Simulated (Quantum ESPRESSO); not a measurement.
# SiO2 in Quantum ESPRESSO: the effect of functional

SiO2:

```
Si O
1.0
     4.23317    0.00000    0.00000
     0.00000    4.23317    0.00000
     0.00000    0.00000    2.69349
Si O
2 4
Direct
  0.00000 0.00000 0.00000
  0.50000 0.50000 0.50000
  0.80684 0.19316 0.50000
  0.30684 0.30684 0.00000
  0.19316 0.80684 0.50000
  0.69316 0.69316 0.00000
```

The cell comes from a database or a generator and needn't be the stable form of this composition.

Alike in all runs:

| Item | Value |
| --- | --- |
| Program | Quantum ESPRESSO 7.5 |
| Task | dielectric tensor |
| Cutoff | 612 eV |
| Density cutoff | 4898 eV |
| k mesh | 4 × 4 × 8, shifted |
| Occupations | fermi-dirac, width 0.05 eV |
| Spin | no spin polarisation |

```csv
functional,potentials or basis,pressure (GPa),dielectric constant (mean)
LDA,GBRV 1.5 LDA,-13.5,3.50
PBEsol,GBRV 1.5 PBEsol,?,?
WC,GBRV 1.5 PBE,-4.8,3.51
BLYP,GBRV 1.5 PBE,7.1,3.39
AM05,GBRV 1.5 PBE,-4.7,3.52
```

Question: What does the run with functional PBEsol give?

Answer: Pressure -6.4 GPa; dielectric constant 3.51 mean.

Caveats: the cell is more than 3 GPa from zero pressure, which shifts response properties; the potentials were made for another functional, which shifts forces and pressure (some runs).

Runs at the PBE level aren't shown here.

Time and hardware: 5 timed runs behind this (inputs of 6 atoms) needed 4 to 5 min of wall time each (median 4.5 min), on one thread of Intel Xeon at 2.5 GHz (Skylake/Cascade Lake). The hosts were shared with other jobs, which can slow a run.
